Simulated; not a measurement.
**GdSF**

**The experiment.** The Crystallography Open Database holds a cell as deposited of tetragonal GdSF (space group P4/nmm), temperature not stated (2001): a, c = 3.830, 6.853 Å, 16.75 Å³/atom.

Computed with an electronic-structure code (plane waves, PAW, 420 eV cutoff): PBE, scalar-relativistic, collinear spin, Γ-centred 8×8×4 mesh, 0.05 eV Gaussian smearing; PAW files: the program's generated set soft_2.

```
CELL_PARAMETERS angstrom
3.84948 0.00000 0.00000
0.00000 3.84948 0.00000
0.00000 0.00000 6.91636
ATOMIC_POSITIONS crystal
Gd 0.50000 0.00000 0.23028
Gd 0.00000 0.50000 0.76972
S 0.50000 0.00000 0.64442
S 0.00000 0.50000 0.35558
F 0.00000 0.00000 0.00000
F 0.50000 0.50000 0.00000
```

The chain of runs began from a cell as deposited in COD, expanded in volume.

Magnetic state: ferromagnetic, site spin moments Gd 6.86 μB.

The cell above was scaled in volume, and shape and atoms were relaxed at each volume within its symmetry. Energies are counted from the cell above.

The cell is relaxed to zero pressure at this level.

```json
{"V (Å³/atom)": "16.14", "ΔE (meV/atom)": "17.9", "P (GPa)": "6.4", "gap on the mesh (eV)": "0.96", "largest moment (μB)": "6.84"}
{"V (Å³/atom)": "16.40", "ΔE (meV/atom)": "9.2", "P (GPa)": "4.5", "gap on the mesh (eV)": "1.01", "largest moment (μB)": "6.85"}
{"V (Å³/atom)": "16.74", "ΔE (meV/atom)": "2.2", "P (GPa)": "2.1", "gap on the mesh (eV)": "1.08", "largest moment (μB)": "6.85"}
{"V (Å³/atom)": "17.08", "ΔE (meV/atom)": "0.0", "P (GPa)": "0.0", "gap on the mesh (eV)": "1.10", "largest moment (μB)": "6.86"}
{"V (Å³/atom)": "17.42", "ΔE (meV/atom)": "2.0", "P (GPa)": "-1.9", "gap on the mesh (eV)": "1.10", "largest moment (μB)": "6.86"}
{"V (Å³/atom)": "17.76", "ΔE (meV/atom)": "8.0", "P (GPa)": "-3.6", "gap on the mesh (eV)": "1.10", "largest moment (μB)": "6.86"}
{"V (Å³/atom)": "18.28", "ΔE (meV/atom)": "23.1", "P (GPa)": "-5.8", "gap on the mesh (eV)": "1.08", "largest moment (μB)": "6.87"}
{"V (Å³/atom)": "18.79", "ΔE (meV/atom)": "45.0", "P (GPa)": "-7.7", "gap on the mesh (eV)": "1.05", "largest moment (μB)": "6.87"}
```

What do the points give for the equilibrium volume, the bulk modulus and its pressure derivative (third-order Birch–Murnaghan)?

V0 = 17.08 Å³/atom, B0 = 100 GPa, B0′ = 4.4.

B0·V0 = 100.1 GPa × 17.08 Å³ = 10.67 eV/atom sets the scale: near the minimum ΔE ≈ ½ B0 V0 x², with x = V/V0 − 1, and a pressure of 1.0 GPa squeezes the volume by about 1 %. At the ends of the curve: x = −5.5 % predicts 16.2 meV/atom and the run gives 17.9; x = +10.0 % predicts 53.3 meV/atom and the run gives 45.0. The curve is steeper than the parabola on the compressed side and flatter on the expanded side: the bulk modulus rises with pressure.

**Comparison.** The computed cell (3.849, 6.916 Å, 17.08 Å³/atom) differs from the database's by +2.0 % in volume, about +0.7 % in length. PBE usually overestimates volumes by a few per cent.

Semilocal functionals without a U place occupied f levels too high and empty ones too low, so gaps that touch them come out too small. Spin–orbit coupling, which matters for such heavy elements, is left out. The run wasn't fully tested for a lower electronic state. Site moments are of spin, integrated over atomic spheres.

Time and hardware: 8 of the runs behind this (inputs of 6 atoms) needed 31 to 42 s of wall time each (median 34 s), on 4 threads of Arm Neoverse V2. Launch command: `dft run input.yaml --threads 4 --pin off --max-ram 8192MiB --backend cpu --events-out ev --progress --plain --runs-dir out`. The hosts were shared with other jobs. The program was a development build.
